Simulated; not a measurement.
The system is TiSi.

```xyz
2
Lattice="3.7989 0.0000 0.0000 0.0000 1.8067 2.1395 0.0000 -1.8067 2.1395" Properties=species:S:1:pos:R:3 pbc="T T T"
Ti    0.0000    0.0000    0.1919
Si    1.8995    0.0000    2.3819
```

The cell comes from a database or a generator and needn't be the stable form of this composition.

* Program: an electronic-structure code
* Task: single point
* Functional: PBE
* Potentials or basis: all-electron LAPW, scalar-relativistic
* Cutoff: 238 eV (chosen from the basis error)
* Basis error allowed: 0.001 eV/atom
* k mesh: 7 × 10 × 10
* Occupations: fermi-dirac, width 0.05 eV
* Spin: no spin polarisation

On this cell: pressure -0.1 GPa; largest force 0.045 eV/Å; band gap on the k mesh none (metal or under the smearing width).

The same run follows on a disturbed copy (atoms moved at random, drawn with an rms of 0.05 Å):

```xyz
2
Lattice="3.7989 0.0000 0.0000 0.0000 1.8067 2.1395 0.0000 -1.8067 2.1395" Properties=species:S:1:pos:R:3 pbc="T T T"
Ti    0.0070   -0.0256    0.2241
Si    1.9107   -0.0177    2.3994
```

Q: What does the disturbed cell give?

A: The energy (extrapolated to zero smearing) moves by -0.1 meV/atom; pressure -0.2 GPa; largest force 0.069 eV/Å; band gap on the k mesh none (metal or under the smearing width).

Forces in eV/Å, atoms in the order of the input:
```
Ti   0.036  0.050  0.031
Si  -0.036 -0.050 -0.031
```

Stress tensor (GPa, compression positive):
```
 0.51  0.01  0.01
 0.01  0.21  0.00
 0.01  0.00 -1.20
```

Run times: of two timed runs behind this (PBE single point; inputs of 2 atoms), the shorter took 26 s of wall time and the longer 1.8 min, on one thread of Arm Neoverse N1 or Arm Neoverse V1. Launch command: `dft run input.yaml --threads 1 --pin off --max-ram 3072MiB --backend cpu --events-out ev --progress --plain --runs-dir out`. The hosts were shared, and the program was a development build.
